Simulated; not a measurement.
# HgF2 (database structure): how the settings move a single-point run, part 2 of 2

Aim: see which settings change the result for HgF2 (database structure), by how much, and at what cost.

Reference level DFT r2SCAN, plane waves, PAW, scalar-relativistic, no spin polarisation. Earlier steps stand in the parts before.

### Step 5. Changed: n_extra_bands 16

input.yaml reads:

```yaml
crystal:
  lattice:
    - [0.0, 2.770447, 2.770447]
    - [2.770447, 0.0, 2.770447]
    - [2.770447, 2.770447, 0.0]
  atoms:
    - { symbol: Hg, position: [0.0, 0.0, 0.0] }
    - { symbol: F, position: [0.25, 0.25, 0.25] }
    - { symbol: F, position: [0.75, 0.75, 0.75] }
  symmetry: { tolerance: 0.0003 }
kpoints:
  mp_grid: { grid: [6, 6, 6], shift: [0, 0, 0] }
magnetization:
  spin_polarized: false
scf:
  occupations: { method: fermi_dirac }
  n_extra_bands: 16
hamiltonian:
  pseudopotentials: { kind: paw }
  xc: r2scan
basis:
  ecutwfc: 500
output:
  forces: true
  stress: true
  eigenvalues: true
```

Started as:

```bash
$ dft run input.yaml --threads 1 --pin off --max-ram 2560MiB --backend cpu --events-out ev --progress --plain --runs-dir out
```

Log:

```text
Warning: RAYON_NUM_THREADS=1 ignored (pool sized by the plan → 1); use --threads N
scf.n_extra_bands = 16 over 17 filled bands (N_el = 34.0): the run solves 33 bands
Engine: dft, aarch64-unknown-linux-gnu
Pseudopotentials: kind: paw
Pseudopotential: Hg, paw, valence charge 20, recommended cutoff 500 eV (meta_gga), Hg.paw
Pseudopotential: F, paw, valence charge 7, recommended cutoff 500 eV (meta_gga), F.paw
Functional definition: r2SCAN
  parameter k0 = 0.174
  parameter k1 = 0.065
  parameter a1 = 4.9479
  exchange = r2scan_x(k0 = k0, k1 = k1, a1 = a1)
  correlation = r2scan_c
Crystal: 3 atoms, lattice volume = 42.528 Å³
Basis set: ecut = 500 eV, 1067 PW (Γ), exchange–correlation on 120×120×120 points (64 copies of the dense FFT grid, shifted against one another)
Bands: 33, of which v1, the nominal top of the filled ones, is band 17 counted from 1 (16 counted from 0)
Symmetry: 48 space group operations
Space group: Fm-3m (ITA 225), of the structure as read, at distance tolerance 1.0e-3 Å
k-points: 16 of 216
Non-local potential: Hg, projectors of the file, l = 0: 3, l = 1: 2, l = 2: 2, l = 3: 1
Non-local potential: F, projectors of the file, l = 0: 2, l = 1: 2, l = 2: 1
PAW form: soft (Blöchl's): semilocal exchange-correlation on the pseudo side does not see the compensation charge
PAW frozen core: Hg, regenerated for the run's functional (the file was generated under x = pbe(κ = 0.804, μ = 0.2195149727645171), c = pbe(β = 0.06672455060314922))
PAW frozen core: F, regenerated for the run's functional (the file was generated under x = pbe(κ = 0.804, μ = 0.2195149727645171), c = pbe(β = 0.06672455060314922))
PAW one-centre angular grid: Hg, 590 points (default); XC on 160 Gauss nodes
PAW one-centre angular grid: F, 302 points (default); XC on 160 Gauss nodes
Initial density: superposition of atomic densities (neutral atoms: chi_scale 0, normalization atom), corrected by the library's trained network
Initial wavefunctions: pseudopotential atomic-orbital guess
Functional: x = r2scan, c = r2scan; τ floored in thin density (d = 2e-4 eV/Å³)
SCF iter   1: F=—  HF=-15446.353269 eV  |F-HF|=—  |Δ(HF+E_count)|=         —  Δρ=1.31e-2  dr2=5.31e-2  dr2_τ=1.16e-1  ethr=1.77e-3  ⟨swp⟩=5.0  Hψ=2140  notcnv=0  defer=99
preconditioner: auto → none  [insulator: Δε(μ)=1.605 eV  Ē_g=27.067 eV  σ=0.100 eV  W_gap=1.00  n_scr=14 (ndim 8)  ℏωp=29.0 eV  f_vac=0.138  D(μ)=0.00/eV (n_scr^D=0)  ε∞_Penn≈2.2]
SCF iter   2: F=—  HF=-15446.375228 eV  |F-HF|=—  |Δ(HF+E_count)|=   2.20e-2  Δρ=7.62e-3  dr2=8.42e-3  dr2_τ=2.60e-3  ethr=1.56e-4  ⟨swp⟩=2.0  Hψ=945  notcnv=0  defer=174
SCF iter   3: F=—  HF=-15446.374073 eV  |F-HF|=—  |Δ(HF+E_count)|=   1.15e-3  Δρ=2.90e-3  dr2=1.64e-3  dr2_τ=3.96e-4  ethr=2.48e-5  ⟨swp⟩=2.0  Hψ=568  notcnv=0  defer=174
SCF iter   4: F=—  HF=-15446.374001 eV  |F-HF|=—  |Δ(HF+E_count)|=   7.27e-5  Δρ=1.12e-3  dr2=2.37e-4  dr2_τ=4.51e-5  ethr=4.83e-6  ⟨swp⟩=1.9  Hψ=425  notcnv=0  defer=174
SCF iter   5: F=—  HF=-15446.373976 eV  |F-HF|=—  |Δ(HF+E_count)|=   2.43e-5  Δρ=1.82e-4  dr2=5.91e-6  dr2_τ=1.44e-6  ethr=6.98e-7  ⟨swp⟩=2.9  Hψ=647  notcnv=0  defer=174
SCF iter   6: F=—  HF=-15446.373978 eV  |F-HF|=—  |Δ(HF+E_count)|=   1.72e-6  Δρ=3.52e-5  dr2=3.93e-7  dr2_τ=3.62e-8  ethr=1.74e-8  ⟨swp⟩=2.7  Hψ=597  notcnv=0  defer=174
SCF iter   7: F=-15446.373978 eV  HF=-15446.373978 eV  |F-HF|=1.78e-9  |Δ(HF+E_count)|=   4.31e-8  Δρ=3.64e-6  dr2=4.11e-9  dr2_τ=3.07e-10  ethr=2.94e-10  ⟨swp⟩=10.5  Hψ=2987  notcnv=0
SCF 1 converged in 7 iterations: F = -15446.373978 eV  dr2 = 4.11e-9
SCF converged after 7 iterations
Free energy (F): -15446.373978 eV
Harris-Foulkes:  -15446.373978 eV  (|F-HF|=1.78e-9)
Internal energy: -15446.373903 eV  (E = F + TS)
E sigma→0 (E₀):  -15446.373940 eV
Entropy (-TS):   -0.000076 eV (-0.025 meV/atom)
Fermi energy:    7.381862 eV
--- Per-component energies (eV) ---
  E_band       = -521.253884
  E_kinetic    = 1016.025947
  E_local      = -3829.842741  (includes V_loc(G=0)·N_el)
  E_nonlocal   = 225.693496
  E_hartree    = 1572.532150
  E_xc         = -363.402958
  E_vxc        = -516.032595  (∫ρ·V_xc dr)
  E_paw        = -10378.000383  (= ΣΔE_a)
  E_vpaw       = -597.934116  (= ΣTr[D̂ρ^β])
  E_aug_tail   = 0.002229  (compensation charges beyond the density's cutoff)
  E_vtau       = 35.771714  (kinetic-family band-sum trace: ∫τ·v_τ [+ j·A + Jᵃ·Aᵃ] dr)
  E_ewald      = -3689.169932
  E_core_change = -0.211711  (= ΣΔE_core)
  E_smearing   = -0.000076  (= −TS)
  E_closure    = -0.000000  (closes the sum)
  Σ components = -15446.373978   (vs F -15446.373978, Δ=0.00e0)
--- Forces (eV/Å), atoms counted from 1 ---
  atom   1  Hg    -0.00000000     0.00000000     0.00000000
  atom   2  F     -0.00000000     0.00000000     0.00000000
  atom   3  F     -0.00000000    -0.00000000     0.00000000
  max |Σ_I F_I| component: 2.31e-17 eV/Å
--- Stress (GPa, compression-positive) ---
        0.366508      -0.000000       0.000000
       -0.000000       0.366508      -0.000000
        0.000000      -0.000000       0.366508
  P = ⅓ Tr σ = 0.3665 GPa (3.665 kbar)
--- Band table (eV; the first three rows and the last of 16) ---
  k-point 0: bands = ["-106.8825", "-54.8274", "-54.8274", "-54.8274", "-15.8022", "-14.9278", "1.2396", "1.2396", "1.2396", "3.1242", "3.1242", "4.9369", "4.9369", "4.9369", "6.4268", "6.4268", "6.4268", "7.9233", "19.1215", "19.1215", "19.1215", "22.1399", "27.2693", "27.2693", "29.6527", "29.6527", "29.6527", "30.1913", "30.1913", "30.1913", "37.5137", "38.9952", "38.9952"]
  k-point 1: bands = ["-106.8825", "-54.8280", "-54.8275", "-54.8275", "-15.7301", "-14.9873", "1.3621", "1.3621", "1.5679", "3.0518", "3.0518", "4.1956", "4.8768", "4.8768", "6.0427", "6.3600", "6.3600", "8.9606", "17.5268", "19.5049", "19.5049", "24.2665", "26.2874", "26.2874", "28.4889", "30.0362", "30.0362", "30.2155", "30.9848", "30.9848", "37.8666", "37.8666", "38.1543"]
  k-point 2: bands = ["-106.8825", "-54.8291", "-54.8277", "-54.8277", "-15.5518", "-15.1373", "1.5956", "1.5956", "2.4422", "3.0548", "3.0548", "3.2906", "4.5346", "4.5346", "4.9802", "6.3148", "6.3148", "10.7114", "15.9105", "20.3558", "20.3558", "25.0978", "25.3050", "25.3050", "27.2952", "29.5746", "29.5746", "32.4114", "32.4136", "32.4136", "36.8273", "36.8273", "38.9937"]
  k-point 15: bands = ["-106.8825", "-54.8294", "-54.8286", "-54.8283", "-15.3671", "-15.2693", "1.4852", "2.3324", "2.5891", "2.6269", "2.8206", "3.4608", "4.1776", "4.3016", "5.2770", "5.5480", "6.2775", "12.3381", "16.9478", "17.7865", "19.0630", "21.9724", "26.5930", "27.1534", "27.3818", "30.2184", "32.5307", "34.7199", "34.8915", "35.2818", "35.5349", "35.9866", "38.5348"]
```

It took 2.5 s on 1 thread of Arm Neoverse V2, shared host; peak memory 0.4 GiB.

Energy and cycle count are those of the reference, so the change (band count) left the result and the number of cycles as they were.

### Step 6. Variant: symmetry.detect false, dr2_threshold 1.0e-11, preconditioner kerker_dos, tolerance left out

input.yaml reads:

```yaml
crystal:
  lattice:
    - [0.0, 2.770447, 2.770447]
    - [2.770447, 0.0, 2.770447]
    - [2.770447, 2.770447, 0.0]
  atoms:
    - { symbol: Hg, position: [0.0, 0.0, 0.0] }
    - { symbol: F, position: [0.25, 0.25, 0.25] }
    - { symbol: F, position: [0.75, 0.75, 0.75] }
  symmetry: { detect: false }
kpoints:
  mp_grid: { grid: [6, 6, 6], shift: [0, 0, 0] }
magnetization:
  spin_polarized: false
scf:
  occupations: { method: fermi_dirac }
  convergence: { dr2_threshold: 1.0e-11 }
  mixing: { preconditioner: kerker_dos }
hamiltonian:
  pseudopotentials: { kind: paw }
  xc: r2scan
basis:
  ecutwfc: 500
output:
  forces: true
  stress: true
  eigenvalues: true
```

Started as:

```bash
$ dft run input.yaml --threads 1 --pin off --max-ram 2560MiB --backend cpu --events-out ev --progress --plain --runs-dir out
```

Log:

```text
Warning: RAYON_NUM_THREADS=1 ignored (pool sized by the plan → 1); use --threads N
[... 10 set-up lines as earlier in the session ...]
Crystal: 3 atoms, lattice volume = 42.528 Å³
Basis set: ecut = 500 eV, 1067 PW (Γ), exchange–correlation on 120×120×120 points (64 copies of the dense FFT grid, shifted against one another)
Bands: 21, of which v1, the nominal top of the filled ones, is band 17 counted from 1 (16 counted from 0)
Symmetry: 1 space group operations
k-points: 112 of 216 (time reversal used)
[... 10 set-up lines as earlier in the session ...]
SCF iter   1: F=—  HF=-15446.352691 eV  |F-HF|=—  |Δ(HF+E_count)|=         —  Δρ=1.32e-2  dr2=5.36e-2  dr2_τ=1.17e-1  ethr=1.77e-3  ⟨swp⟩=5.5  Hψ=9617  notcnv=0
SCF iter   2: F=—  HF=-15446.375342 eV  |F-HF|=—  |Δ(HF+E_count)|=   2.27e-2  Δρ=7.74e-3  dr2=8.79e-3  dr2_τ=2.67e-3  ethr=1.58e-4  ⟨swp⟩=2.0  Hψ=5152  notcnv=0
SCF iter   3: F=—  HF=-15446.374072 eV  |F-HF|=—  |Δ(HF+E_count)|=   1.27e-3  Δρ=2.92e-3  dr2=1.65e-3  dr2_τ=4.03e-4  ethr=2.58e-5  ⟨swp⟩=2.0  Hψ=3946  notcnv=0
SCF iter   4: F=—  HF=-15446.373998 eV  |F-HF|=—  |Δ(HF+E_count)|=   7.32e-5  Δρ=1.09e-3  dr2=2.21e-4  dr2_τ=4.26e-5  ethr=4.84e-6  ⟨swp⟩=2.1  Hψ=2971  notcnv=0
SCF iter   5: F=—  HF=-15446.373980 eV  |F-HF|=—  |Δ(HF+E_count)|=   1.89e-5  Δρ=1.68e-4  dr2=4.85e-6  dr2_τ=1.21e-6  ethr=6.51e-7  ⟨swp⟩=3.0  Hψ=4446  notcnv=0
SCF iter   6: F=—  HF=-15446.373986 eV  |F-HF|=—  |Δ(HF+E_count)|=   6.10e-6  Δρ=3.28e-5  dr2=3.38e-7  dr2_τ=3.18e-8  ethr=1.43e-8  ⟨swp⟩=2.6  Hψ=4115  notcnv=0
SCF iter   7: F=—  HF=-15446.373978 eV  |F-HF|=—  |Δ(HF+E_count)|=   7.50e-6  Δρ=4.64e-6  dr2=6.48e-9  dr2_τ=5.16e-10  ethr=9.94e-10  ⟨swp⟩=2.5  Hψ=3805  notcnv=0
SCF iter   8: F=—  HF=-15446.373978 eV  |F-HF|=—  |Δ(HF+E_count)|=   1.52e-9  Δρ=5.45e-6  dr2=9.26e-9  dr2_τ=6.77e-10  ethr=1.91e-11  ⟨swp⟩=2.0  Hψ=3877  notcnv=0
SCF iter   9: F=-15446.373978 eV  HF=-15446.373978 eV  |F-HF|=7.28e-12  |Δ(HF+E_count)|=   2.16e-9  Δρ=2.17e-7  dr2=9.48e-12  dr2_τ=1.39e-12  ethr=1.00e-12  ⟨swp⟩=4.9  Hψ=11599  notcnv=0
SCF 1 converged in 9 iterations: F = -15446.373978 eV  dr2 = 9.48e-12
SCF converged after 9 iterations
Free energy (F): -15446.373978 eV
Harris-Foulkes:  -15446.373978 eV  (|F-HF|=7.28e-12)
Internal energy: -15446.373903 eV  (E = F + TS)
E sigma→0 (E₀):  -15446.373940 eV
Entropy (-TS):   -0.000076 eV (-0.025 meV/atom)
Fermi energy:    7.381876 eV
--- Per-component energies (eV) ---
  E_band       = -521.253175
  E_kinetic    = 1016.025654
  E_local      = -3829.840983  (includes V_loc(G=0)·N_el)
  E_nonlocal   = 225.692937
  E_hartree    = 1572.530938
  E_xc         = -363.402993
  E_vxc        = -516.032635  (∫ρ·V_xc dr)
  E_paw        = -10378.000042  (= ΣΔE_a)
  E_vpaw       = -597.933848  (= ΣTr[D̂ρ^β])
  E_aug_tail   = 0.002229  (compensation charges beyond the density's cutoff)
  E_vtau       = 35.771707  (kinetic-family band-sum trace: ∫τ·v_τ [+ j·A + Jᵃ·Aᵃ] dr)
  E_ewald      = -3689.169932
  E_core_change = -0.211711  (= ΣΔE_core)
  E_smearing   = -0.000076  (= −TS)
  E_closure    = -0.000000  (closes the sum)
  Σ components = -15446.373978   (vs F -15446.373978, Δ=0.00e0)
--- Forces (eV/Å), atoms counted from 1 ---
  atom   1  Hg    -0.00000010     0.00000003    -0.00000007
  atom   2  F     -0.00000001     0.00000001    -0.00000004
  atom   3  F     -0.00000001    -0.00000001     0.00000005
  max |Σ_I F_I| component: 1.19e-7 eV/Å
--- Stress (GPa, compression-positive) ---
        0.366369      -0.000000       0.000000
       -0.000000       0.366369       0.000000
        0.000000       0.000000       0.366369
  P = ⅓ Tr σ = 0.3664 GPa (3.664 kbar)
--- Band table (eV; the first three rows and the last of 112) ---
  k-point 0: bands = ["-106.8825", "-54.8274", "-54.8274", "-54.8274", "-15.8021", "-14.9278", "1.2396", "1.2396", "1.2396", "3.1242", "3.1242", "4.9369", "4.9369", "4.9369", "6.4269", "6.4269", "6.4269", "7.9233", "19.1215", "19.1215", "19.1215"]
  k-point 1: bands = ["-106.8825", "-54.8280", "-54.8275", "-54.8275", "-15.7300", "-14.9873", "1.3621", "1.3621", "1.5679", "3.0518", "3.0518", "4.1957", "4.8769", "4.8769", "6.0427", "6.3601", "6.3601", "8.9607", "17.5268", "19.5049", "19.5049"]
  k-point 2: bands = ["-106.8825", "-54.8291", "-54.8277", "-54.8277", "-15.5518", "-15.1373", "1.5956", "1.5956", "2.4422", "3.0547", "3.0547", "3.2906", "4.5346", "4.5346", "4.9802", "6.3149", "6.3149", "10.7114", "15.9105", "20.3558", "20.3558"]
  k-point 111: bands = ["-106.8825", "-54.8297", "-54.8278", "-54.8278", "-15.3720", "-15.3013", "1.6892", "1.6892", "2.9138", "3.2204", "3.2204", "3.5570", "3.8084", "4.1889", "4.1889", "6.3271", "6.3271", "11.6540", "15.2014", "20.8385", "20.8385"]
```

Run time: 19 s. Hardware: 1 thread of Arm Neoverse V2, shared host; peak memory 0.5 GiB.

Same state: the changed use of symmetry, convergence setting and mixing leaves the energy within 0.5 meV/atom. Cost: 9 SCF cycles against 7, 19 s against 2.2 s.

### Step 7. All runs together

This closing draws on all 2 parts.

| run | ending | energy change | pressure (GPa) | gap (eV) | force (eV/Å) | cycles | time |
| --- | --- | --- | --- | --- | --- | --- | --- |
| reference | converged | 0 | 0.4 | 1.50 | 0.00 | 7 | 2.2 s |
| 1: occupations.method tetrahedron_uncorrected, pseudopotentials.kind nc | converged | not comparable | 3.9 | 1.25 | 0.00 | 8 | 2.2 s |
| 2: ecutrho_ratio 12 | converged | 0.0 meV/atom | 0.4 | 1.50 | 0.00 | 7 | 4.2 s |
| 3: n_extra_bands 16 | converged | 0.0 meV/atom | 0.4 | 1.50 | 0.00 | 7 | 2.5 s |
| 4: symmetry.detect false, dr2_threshold 1.0e-11, preconditioner kerker_dos, tolerance left out | converged | 0.0 meV/atom | 0.4 | 1.50 | 0.00 | 9 | 19 s |

Residual by cycle in the longest SCF loop of each run; runs are numbered as in the table. The quantity is the density residual dr2, in eV.

```csv
cycle,reference,run 1,run 2,run 3,run 4
1,0.0536,27.3,0.0536,0.0531,0.0536
2,0.00878,1.76,0.00878,0.00842,0.00879
3,0.00165,0.065,0.00165,0.00164,0.00165
4,2.2e-4,0.00751,2.2e-4,2.4e-4,2.2e-4
5,4.9e-6,6.7e-5,4.9e-6,5.9e-6,4.9e-6
6,3.4e-7,4.6e-6,3.4e-7,3.9e-7,3.4e-7
7,2.8e-9,1.9e-7,2.8e-9,4.1e-9,6.5e-9
8,-,3.0e-9,-,-,9.3e-9
9,-,-,-,-,9.5e-12
```

Of the converged runs whose energies compare with the reference's, none moves it noticeably. Run 1 ran under the cutoff that the potentials recommend, as the log warns, so basis error is mixed into its values, and swamps them where the cutoff is far short. Of the variants the dearest is «symmetry.detect false, dr2_threshold 1.0e-11, preconditioner kerker_dos, tolerance left out» (19 s), the cheapest «occupations.method tetrahedron_uncorrected, pseudopotentials.kind nc» (2.2 s), on a shared host. The gap of the reference lacks spin-orbit coupling, though the cell holds Hg.

Caveats on the reference run: spin-orbit coupling, which can shrink the gap with elements this heavy, is left out.

These are semilocal Kohn-Sham gaps, which aren't the measured quantity. Such gaps usually fall short of the measured ones; spin-orbit coupling, left out here, narrows gaps with Hg, so the two errors partly cancel.
